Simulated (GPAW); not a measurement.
Crystal: Ca.

```
Ca
1.0
    -2.24000    2.24000    2.24000
     2.24000   -2.24000    2.24000
     2.24000    2.24000   -2.24000
Ca
1
Direct
  0.00000 0.00000 0.00000
```

This isn't the form of Ca at room conditions, which is fcc.

* Program: GPAW 26.7.0
* Task: relaxation of cell and atoms
* Functional: BLYP
* Dispersion: D3(BJ)
* Potentials or basis: PAW data sets generated in the run's folder for this functional
* Cutoff: 600 eV
* Basis: pw
* k mesh: 8 × 8 × 8
* Occupations: fermi-dirac, width 0.05 eV
* Spin: no spin polarisation

At the start: pressure -2.6 GPa; volume 44.96 Å³/atom.

**Question.** How do energy, volume and symmetry change on relaxing?

**Answer.** Over 4 steps the energy falls by 73.1 meV/atom and the volume is 37.18 Å³/atom (-17.3 %); space group Im-3m (No. 229, to 0.05 Å).

Step by step:
| step | energy change (eV) | largest force (eV/Å) | pressure (GPa) | volume (Å³) |
| --- | --- | --- | --- | --- |
| 1 | 0.0000 | 0.0000 | -2.61 | 44.96 |
| 2 | -0.0210 | 0.0000 | -2.30 | 43.57 |
| 3 | -0.0719 | 0.0000 | 0.43 | 36.27 |
| 4 | -0.0731 | 0.0000 | -0.06 | 37.18 |

Final structure:
```
Ca
1.0
    -2.10260    2.10260    2.10260
     2.10260   -2.10260    2.10260
     2.10260    2.10260   -2.10260
Ca
1
Direct
  0.00000 0.00000 0.00000
```

Caveat: the real-space grid changes only in steps as the cell moves; the volume moved by over 15 % at a fixed basis, so the end points are rough; pairwise dispersion overbinds metals, which lowers pressure and volume.

Time and hardware: the BLYP+D3(BJ) cell relaxation behind this took 42 s of wall time on one thread of Arm Neoverse V1. The host was shared, so the time is rough.
